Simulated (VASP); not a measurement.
Set up this calculation in VASP 6.6.1, as the native input.

```yaml
Task: relaxation of cell and atoms
Functional: PBE
Dispersion: MBD
Potentials_or_basis: VASP PAW PBE potentials, release 64 (In_d, As)
Cutoff: 600 eV
k_mesh: 7 × 7 × 4
Occupations: fermi-dirac, width 0.05 eV
Spin: no spin polarisation
Further_INCAR_settings: ALGO = Fast; EDIFF = 1e-07; IBRION = 2; EDIFFG = -0.005; NSW = 40; ISIF = 3
```

The structure of InAs lies in POSCAR:

```
InAs
1.0
    4.3113997005      0.0000000000      0.0000000000
   -2.1556998503      3.7337816665      0.0000000000
    0.0000000000      0.0000000000      7.0887855800
In As
2 2
Direct
    0.3333333333      0.6666666667      0.0005881400
    0.6666666667      0.3333333333      0.5005881400
    0.3333333333      0.6666666667      0.3749118600
    0.6666666667      0.3333333333      0.8749118600
```

Measurements of this composition are mostly on another form, of space group No. 216.

The input as run:

INCAR

```
SYSTEM = InAs
PREC     = Accurate       ! precision mode
ENCUT    = 600            ! plane-wave cutoff, eV
EDIFF    = 1E-7           ! SCF threshold, eV
ISMEAR   = -1             ! smearing method
SIGMA    = 0.05           ! smearing width, eV
LREAL    = .False.        ! projectors in reciprocal space
LASPH    = .True.         ! aspherical terms in the spheres
NELM     = 100            ! most SCF steps
ALGO     = Fast           ! electronic algorithm
ISIF     = 3              ! what is computed and relaxed
LWAVE    = .False.        ! write WAVECAR
LCHARG   = .False.        ! write CHGCAR
GGA      = PE             ! functional
IVDW     = 202            ! dispersion correction
IBRION   = 2              ! ionic algorithm
NSW      = 40             ! ionic steps
EDIFFG   = -0.005         ! ionic threshold
```

KPOINTS

```
regular mesh
0
Gamma
  7 7 4
  0 0 0
```

Potentials or basis: VASP PAW PBE potentials, release 64 (In_d, As).

Run with:

```console
$ cat potpaw_PBE.64/In_d/POTCAR potpaw_PBE.64/As/POTCAR > POTCAR
$ mpirun -np 1 vasp_std > vasp.out
```

It gave:

The relaxed volume is 28.74 Å³/atom and the relaxed cell is a = 4.323 Å, b = 4.323 Å, c = 7.103 Å, α = 90.00°, β = 90.00°, γ = 120.00°. The space group after relaxing (to 0.05 Å) is P6_3mc (No. 186) and the energy gained by relaxing is 0.3 meV/atom. The ionic steps are 4 and the pressure after relaxing is 0.0 GPa. The band gap on the k mesh is none (metal or under the smearing width), the hirshfeld charges are In +0.19; As -0.19 e and the dispersion energy per atom is -0.276 eV.

Caveat: pairwise dispersion overbinds metals, which lowers pressure and volume; this crystal is a semiconductor, whose small gap the functional closes, so the metal is an error of the method.

Wall time 5 min on 1 thread of Intel(R) Xeon(R) Platinum 8488C (Sapphire Rapids), with other jobs on the host, peak memory 0.32 GiB.
